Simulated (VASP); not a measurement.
# BP (F-43m) in VASP: notebook

The runs below take BP through relaxation of the atoms, relaxation of cell and atoms, with PBE, SCAN+MBD-FI.

Everything below comes from runs of VASP 6.6.1. Logs are shortened: lines on timing, memory, paths and dates and some standing lists are left out, and cuts for length are marked.

**1. The crystal as given**

It takes space group F-43m (No. 216, cubic). The conventional cell has a = 4.538 Å, b = 4.538 Å, c = 4.538 Å, α = 90.00°, β = 90.00°, γ = 90.00°. P (site symmetry -43m) is surrounded by 4 B at 1.97 Å. Around B (site symmetry -43m) lie 4 P at 1.97 Å.

**2. Relaxation of the atoms, PBE (atoms moved at random, drawn with an rms of 0.05 Å)**

The input, INCAR:

```
ALGO = Normal
EDIFF = 1E-7
EDIFFG = -0.02
ENCUT = 500
GGA = PE
IBRION = 1
ISIF = 2
ISMEAR = -4
LASPH = True
LCHARG = False
LREAL = False
LWAVE = False
NELM = 100
NSW = 60
POTIM = 0.2
PREC = Accurate
SIGMA = 0.2
```

The input, KPOINTS:

```
k-points
0
Gamma
  10 10 10
```

The input, POSCAR:

```
BP
1.0
    0.0000000000      2.2690000000      2.2690000000
    2.2690000000      0.0000000000      2.2690000000
    2.2690000000      2.2690000000      0.0000000000
P B
1 1
Selective dynamics
Direct
    0.7546500000      0.7555510000      0.7433890000  F F F
   -0.0097010000      0.0090470000     -0.0024710000  T T T
```

Potentials or basis: VASP PAW PBE potentials, release 64 (P, B).

Launch:

```bash
$ cat potpaw_PBE.64/P/POTCAR potpaw_PBE.64/B/POTCAR > POTCAR
$ mpirun -np 1 vasp_std > vasp.out
```

OUTCAR:

```text
EDIFF = 1E-7
   EDIFFG = -0.02
   ENCUT = 500
   GGA = PE
   IBRION = 1
   ISIF = 2
   ISMEAR = -4
   LASPH = True
   LREAL = False
   NELM = 100
   NSW = 60
   POTIM = 0.2
   PREC = Accurate

 ion  position               nearest neighbor table
   1  0.755  0.756  0.743-   2 1.95   2 1.95   2 1.96   2 2.00
   2  0.990  0.009  0.998-   1 1.95   1 1.95   1 1.96   1 2.00

  LATTYP: Found a face centered cubic cell.
 ALAT       =     4.5380000000

  Lattice vectors:

 A1 = (   0.0000000000,   2.2690000000,   2.2690000000)
 A2 = (   2.2690000000,   0.0000000000,   2.2690000000)
 A3 = (   2.2690000000,   2.2690000000,   0.0000000000)

Analysis of symmetry for initial positions (statically):
=====================================================================
 Subroutine PRICEL returns:
 Original cell was already a primitive cell.

 Routine SETGRP: Setting up the symmetry group for a
 face centered cubic supercell.

 Subroutine GETGRP returns: Found  1 space group operations
 (whereof  1 operations were pure point group operations)
 out of a pool of 48 trial point group operations.

The static configuration has the point symmetry C_1 .

Analysis of symmetry for dynamics (positions and initial velocities):
=====================================================================
 Subroutine PRICEL returns:
 Original cell was already a primitive cell.

 Routine SETGRP: Setting up the symmetry group for a
 face centered cubic supercell.

 Subroutine GETGRP returns: Found  1 space group operations
 (whereof  1 operations were pure point group operations)
 out of a pool of 48 trial point group operations.

The dynamic configuration has the point symmetry C_1 .

Analysis of constrained symmetry for selective dynamics:
=====================================================================
 Subroutine PRICEL returns:
 Original cell was already a primitive cell.

 Routine SETGRP: Setting up the symmetry group for a
 face centered cubic supercell.

 Subroutine GETGRP returns: Found  1 space group operations
 (whereof  1 operations were pure point group operations)
 out of a pool of 48 trial point group operations.

The constrained configuration has the point symmetry C_1 .

 Subroutine INISYM returns: Found  1 space group operations
 (whereof  1 operations are pure point group operations),
 and found     1 'primitive' translations

[... 111 lines left out ...]
   ISMEAR =    -4;   SIGMA  =   0.20  broadening in eV -4-tet -1-fermi 0-gaus
   EFERMI_NEDOS =   21; number of points for ismear=-14 and -15
   IALGO  =     38    algorithm
   IMIX   =      4    mixing-type and parameters
     AMIX     =   0.40;   BMIX     =  1.00
     AMIX_MAG =   1.60;   BMIX_MAG =  1.00
  volume/ion in A,a.u.               =      11.68        78.83
  Fermi-wavevector in a.u.,A,eV,Ry     =   1.145320  2.164342 17.847562  1.311759
  Thomas-Fermi vector in A             =   2.282009
   LORBIT       =      0    0 simple, 1 ext, 2 COOP (PROOUT), +10 PAW based schemes
   GGA     = PE    functional components
   LHFCALC =     F    Hartree Fock is set to
   AEXX    =    0.0000 exact exchange contribution
   IVDW    =     0    specifies the selected vdW correction
   LEPSILON=     F    determine dielectric tensor
   LRPA    =     F    only Hartree local field effects (RPA)
 quasi-Newton-method for relaxation of ions
 non-spin polarized calculation
 Fermi weights with tetrahedron method witout Bloechl corrections
  energy-cutoff  :      500.00
  volume of cell :       23.36
 maximum number of plane-waves:       609
   NGX = 11   NGY = 11   NGZ = 11

--------------------------------------- Ionic step        1  -------------------------------------------

 number of electron       8.0000000 magnetization

 Free energy of the ion-electron system (eV)
  ---------------------------------------------------
  ext. energy  EPLUGINS =         0.00000000
  ---------------------------------------------------
  free energy    TOTEN  =       -12.91696674 eV

  energy without entropy =      -12.91696674  energy(sigma->0) =      -12.91696674

------------------------ aborting loop because EDIFF is reached ----------------------------------------

  FORCE on cell =-STRESS in cart. coord.  units (eV):
  Direction    XX          YY          ZZ          XY          YZ          ZX
  --------------------------------------------------------------------------------------
  -------------------------------------------------------------------------------------
  Total        0.1527366      0.1487379      0.1475660      0.1685390     -0.1102897      0.1571242
  in kB       10.4741841     10.1999636     10.1196024     11.5578610     -7.5633159     10.7750733
  external PRESSURE =      10.2645834 kB  Pullay stress =       0.0000000 kB
[... 95 lines left out ...]
--------------------------------------- Ionic step        4  -------------------------------------------

 number of electron       8.0000000 magnetization

 Free energy of the ion-electron system (eV)
  ---------------------------------------------------
  ext. energy  EPLUGINS =         0.00000000
  ---------------------------------------------------
  free energy    TOTEN  =       -12.93015563 eV

  energy without entropy =      -12.93015563  energy(sigma->0) =      -12.93015563

 E-fermi :   7.4524     XC(G=0): -10.9072

 val. band max:        7.4344285472   @ k =   0.0000   0.0000   0.0000
 cond. band min:       8.6722069910   @ k =   0.0000   0.4000   0.4000
 fundamental gap:      1.2377784438
 Fermi energy:         7.4524432765

 k-point     1 :       0.0000    0.0000    0.0000
  band No.  band energies     occupation
      1      -8.0276      2.00000
      2       7.4312      2.00000
      3       7.4328      2.00000
      4       7.4344      2.00000
      5      10.8324      0.00000
      6      10.8335      0.00000
      7      10.8346      0.00000
      8      14.8072      0.00000
[... 243 lines left out ...]
 k-point    24 :       0.1000    0.0000    0.1000
  band No.  band energies     occupation
      1      -7.7872      2.00000
      2       6.5893      2.00000
      3       6.5894      2.00000
      4       6.6437      2.00000
      5      10.4024      0.00000
      6      11.9434      0.00000
      7      11.9435      0.00000
      8      15.1714      0.00000

 [... further k-points ...]

------------------------ aborting loop because EDIFF is reached ----------------------------------------

  FORCE on cell =-STRESS in cart. coord.  units (eV):
  Direction    XX          YY          ZZ          XY          YZ          ZX
  --------------------------------------------------------------------------------------
  -------------------------------------------------------------------------------------
  Total        0.1324430      0.1324435      0.1324489     -0.0001265     -0.0015832      0.0001606
  in kB        9.0825143      9.0825475      9.0829183     -0.0086735     -0.1085680      0.0110156
  external PRESSURE =       9.0826600 kB  Pullay stress =       0.0000000 kB
[... 17 lines left out ...]
  FREE ENERGIE OF THE ION-ELECTRON SYSTEM (eV)
  ---------------------------------------------------
  free  energy   TOTEN  =       -12.9301556339 eV

  energy  without entropy=      -12.9301556339  energy(sigma->0) =      -12.93015563

 reached required accuracy - stopping structural energy minimisation
```

CONTCAR:

```text
BP
   1.00000000000000
     0.0000000000000000    2.2690000000000001    2.2690000000000001
     2.2690000000000001    0.0000000000000000    2.2690000000000001
     2.2690000000000001    2.2690000000000001    0.0000000000000000
  P               B
     1     1
Selective dynamics
Direct
     0.7546499999999980    0.7555509999999970    0.7433890000000005   F   F   F
     1.0046142566648411    0.0056049008041619    0.9934239875972668   T   T   T

  0.00000000E+00  0.00000000E+00  0.00000000E+00
  0.00000000E+00  0.00000000E+00  0.00000000E+00
```

Wall time 87 s (1 thread of Intel Xeon Platinum 8488C (Sapphire Rapids), shared host); peak memory 0.21 GiB.

Results:

| Quantity | Value |
| --- | --- |
| Free energy | -12.9302 eV |
| Energy gained by relaxing | 6.6 meV/atom |
| Ionic steps | 4 |
| Pressure after relaxing | 0.9 GPa |
| Band gap on the k mesh | 1.24 eV, indirect (least direct gap 3.40 eV) |

The path:
```
step  energy change (eV)  largest force (eV/Å)  pressure (GPa)
   1              0.0000                0.6800            1.03
   2             -0.0075                0.4548            0.96
   3             -0.0132                0.0306            0.91
   4             -0.0132                0.0039            0.91
```

Final structure:
```
CELL_PARAMETERS angstrom
0.00000 2.26900 2.26900
2.26900 0.00000 2.26900
2.26900 2.26900 0.00000
ATOMIC_POSITIONS crystal
P 0.75465 0.75555 0.74339
B 0.00461 0.00560 0.99342
```

Levels at points of the mesh, in eV from the valence-band top:
| k point | band 2 | band 3 | band 4 | band 5 | band 6 | band 7 |
| --- | --- | --- | --- | --- | --- | --- |
| (0.00, 0.00, 0.00) | 0.00 | 0.00 | 0.00 | 3.40 | 3.40 | 3.40 |
| (0.50, 0.00, 0.00) | -9.03 | -1.76 | -1.76 | 3.78 | 4.71 | 4.71 |
| (0.00, 0.50, 0.00) | -9.04 | -1.76 | -1.76 | 3.78 | 4.71 | 4.71 |
| (0.00, 0.00, 0.50) | -9.04 | -1.76 | -1.76 | 3.78 | 4.71 | 4.71 |
| (0.50, 0.50, 0.50) | -9.03 | -1.76 | -1.76 | 3.78 | 4.71 | 4.71 |
| (0.50, 0.50, 0.00) | -8.58 | -4.12 | -4.12 | 1.33 | 1.66 | 12.12 |
| (0.00, 0.50, 0.50) | -8.58 | -4.12 | -4.12 | 1.33 | 1.66 | 12.12 |
| (0.50, 0.00, 0.50) | -8.58 | -4.12 | -4.12 | 1.33 | 1.66 | 12.12 |

A k mesh can miss the band edges.

**3. Relaxation of cell and atoms, SCAN+MBD-FI**

The input, run.py:

```python
from ase.calculators.vasp import Vasp
from ase.io import read

atoms = read('BP.cif', primitive_cell=True, subtrans_included=False)
calc = Vasp(
    directory='calc',
    xc='scan',
    pp='PBE',
    setups='recommended',
    prec='Accurate',
    encut=600,
    ediff=1e-06,
    ismear=-5,
    sigma=0.05,
    lreal=False,
    lasph=True,
    nelm=100,
    algo='Normal',
    isif=3,
    lwave=False,
    lcharg=False,
    lmixtau=True,
    ivdw=263,
    ibrion=2,
    nsw=40,
    ediffg=-0.01,
    kpts=[10, 10, 10],
    gamma=True,
)
atoms.calc = calc

print('energy (eV):', atoms.get_potential_energy())
print('free energy (eV):', atoms.get_potential_energy(force_consistent=True))
print('forces (eV/A):')
print(atoms.get_forces())
print('stress (eV/A^3, Voigt):', atoms.get_stress())
print('Fermi level (eV):', calc.get_fermi_level())
print('cell (A, degrees):', atoms.cell.cellpar())
print('volume (A^3):', atoms.get_volume())
print('scaled positions:')
print(atoms.get_scaled_positions())
```

The input, BP.cif:

```cif
data_BP
_cell_length_a 4.53800000
_cell_length_b 4.53800000
_cell_length_c 4.53800000
_cell_angle_alpha 90.00000000
_cell_angle_beta 90.00000000
_cell_angle_gamma 90.00000000
_space_group_name_H-M_alt 'F-43m'
_space_group_name_Hall 'F -4 2 3'
_space_group_IT_number 216
loop_
_space_group_symop_operation_xyz
'x,y,z'
'y,-x,-z'
'-x,-y,z'
'-y,x,-z'
'x,-y,-z'
'y,x,z'
'-x,y,-z'
'-y,-x,z'
'z,x,y'
'-z,y,-x'
'z,-x,-y'
'-z,-y,x'
'-z,x,-y'
'z,y,x'
'-z,-x,y'
'z,-y,-x'
'y,z,x'
'-x,-z,y'
'-y,z,-x'
'x,-z,-y'
'-y,-z,x'
'x,z,y'
'y,-z,-x'
'-x,z,-y'
'x,y+1/2,z+1/2'
'y,-x+1/2,-z+1/2'
'-x,-y+1/2,z+1/2'
'-y,x+1/2,-z+1/2'
'x,-y+1/2,-z+1/2'
'y,x+1/2,z+1/2'
'-x,y+1/2,-z+1/2'
'-y,-x+1/2,z+1/2'
'z,x+1/2,y+1/2'
'-z,y+1/2,-x+1/2'
'z,-x+1/2,-y+1/2'
'-z,-y+1/2,x+1/2'
'-z,x+1/2,-y+1/2'
'z,y+1/2,x+1/2'
'-z,-x+1/2,y+1/2'
'z,-y+1/2,-x+1/2'
'y,z+1/2,x+1/2'
'-x,-z+1/2,y+1/2'
'-y,z+1/2,-x+1/2'
'x,-z+1/2,-y+1/2'
'-y,-z+1/2,x+1/2'
'x,z+1/2,y+1/2'
'y,-z+1/2,-x+1/2'
'-x,z+1/2,-y+1/2'
'x+1/2,y,z+1/2'
'y+1/2,-x,-z+1/2'
'-x+1/2,-y,z+1/2'
'-y+1/2,x,-z+1/2'
'x+1/2,-y,-z+1/2'
'y+1/2,x,z+1/2'
'-x+1/2,y,-z+1/2'
'-y+1/2,-x,z+1/2'
'z+1/2,x,y+1/2'
'-z+1/2,y,-x+1/2'
'z+1/2,-x,-y+1/2'
'-z+1/2,-y,x+1/2'
'-z+1/2,x,-y+1/2'
'z+1/2,y,x+1/2'
'-z+1/2,-x,y+1/2'
'z+1/2,-y,-x+1/2'
'y+1/2,z,x+1/2'
'-x+1/2,-z,y+1/2'
'-y+1/2,z,-x+1/2'
'x+1/2,-z,-y+1/2'
'-y+1/2,-z,x+1/2'
'x+1/2,z,y+1/2'
'y+1/2,-z,-x+1/2'
'-x+1/2,z,-y+1/2'
'x+1/2,y+1/2,z'
'y+1/2,-x+1/2,-z'
'-x+1/2,-y+1/2,z'
'-y+1/2,x+1/2,-z'
'x+1/2,-y+1/2,-z'
'y+1/2,x+1/2,z'
'-x+1/2,y+1/2,-z'
'-y+1/2,-x+1/2,z'
'z+1/2,x+1/2,y'
'-z+1/2,y+1/2,-x'
'z+1/2,-x+1/2,-y'
'-z+1/2,-y+1/2,x'
'-z+1/2,x+1/2,-y'
'z+1/2,y+1/2,x'
'-z+1/2,-x+1/2,y'
'z+1/2,-y+1/2,-x'
'y+1/2,z+1/2,x'
'-x+1/2,-z+1/2,y'
'-y+1/2,z+1/2,-x'
'x+1/2,-z+1/2,-y'
'-y+1/2,-z+1/2,x'
'x+1/2,z+1/2,y'
'y+1/2,-z+1/2,-x'
'-x+1/2,z+1/2,-y'
loop_
_atom_site_label
_atom_site_type_symbol
_atom_site_symmetry_multiplicity
_atom_site_Wyckoff_symbol
_atom_site_fract_x
_atom_site_fract_y
_atom_site_fract_z
_atom_site_occupancy
P1 P 4 c 0.2500000000 0.2500000000 0.2500000000 1
B1 B 4 a 0.0000000000 0.0000000000 0.0000000000 1
```

Potentials or basis: VASP PAW PBE potentials, release 64 (P, B).

Launch:

```bash
$ python run.py
```

It took 3.5 min on 1 thread of Intel Xeon Platinum 8488C (Sapphire Rapids), shared host; peak memory 0.16 GiB.

It converged, with:

```yaml
Free_energy: -19.0648 eV
Relaxed_volume: 11.48 Å³/atom
Relaxed_cell: a = 3.191 Å, b = 3.191 Å, c = 3.191 Å, α = 60.00°, β = 60.00°, γ = 60.00°
Space_group_after_relaxing_to_0.05_Å: F-43m (No. 216)
Energy_gained_by_relaxing: 1.8 meV/atom
Ionic_steps: 3
Pressure_after_relaxing: 0.1 GPa
Band_gap_on_the_k_mesh: 1.52 eV, indirect (least direct gap 3.82 eV)
Hirshfeld_charges: P +0.11; B -0.11 e
Dispersion_energy_per_atom: -0.097 eV
```

The path:
```tsv
step	energy change (eV)	largest force (eV/Å)	pressure (GPa)	volume (Å³)
1	0.0000	0.0000	-2.86	23.36
2	-0.0014	0.0000	2.45	22.67
3	-0.0036	0.0000	0.07	22.97
```

Final structure:
```
P B
1.0
     0.00000    2.25610    2.25610
     2.25610    0.00000    2.25610
     2.25610    2.25610    0.00000
P B
1 1
Direct
  0.25000 0.25000 0.25000
  0.00000 0.00000 0.00000
```

Levels at points of the mesh, in eV from the valence-band top:
```
           k point  band 1  band 2  band 3  band 4  band 5  band 6  band 7  band 8
(0.00, 0.00, 0.00)  -16.24    0.00    0.00    0.00    3.82    3.82    3.82    8.43
(0.50, 0.00, 0.00)  -12.71   -9.49   -1.84   -1.84    4.34    5.17    5.17   10.96
(0.50, 0.50, 0.00)  -11.05   -9.07   -4.31   -4.31    1.60    1.97   13.28   13.28
```

Caveat: the PAW data sets were made with another functional, which shifts forces and pressure a little. A k mesh can miss the band edges.

**4. For comparison**

An earlier run on the cell as given: functional PBEsol; potentials or basis VASP PAW PBE potentials, release 64 (P, B); cutoff 520 eV; k mesh 10 × 10 × 10; occupations fermi-dirac, width 0.05 eV; no spin polarisation.

* Pressure: -1.9 GPa
* Band gap on the k mesh: 1.13 eV, indirect (least direct gap 3.36 eV)

**5. The runs side by side**

| task | level | cell | cutoff (eV) | smearing | optimiser | ladder | other keys | gap on the mesh (eV) | pressure (GPa) |
| --- | --- | --- | --- | --- | --- | --- | --- | --- | --- |
| relaxation of the atoms | PBE | atoms relaxed from: atoms moved at random, drawn with an rms of 0.05 Å | 500 | tetrahedron, uncorrected 0.2 eV | - | - | IBRION = 1; POTIM = 0.2; ISMEAR = -4; SIGMA = 0.2 | 1.24 | 0.9 |
| relaxation of cell and atoms | SCAN+MBD-FI | relaxed | 600 | tetrahedron | vasp | - | - | 1.52 | 0.1 |
| single point | PBEsol | as given | 520 | fermi-dirac 0.05 eV | - | free | - | 1.13 | -1.9 |

Alike in all rows: potentials or basis VASP PAW PBE potentials, release 64 (P, B); no spin polarisation; k mesh 10 × 10 × 10.

Caveats: the PAW data sets were made with another functional, which shifts forces and pressure a little (some runs).

Absolute energies hang on the potentials; compare differences alone.
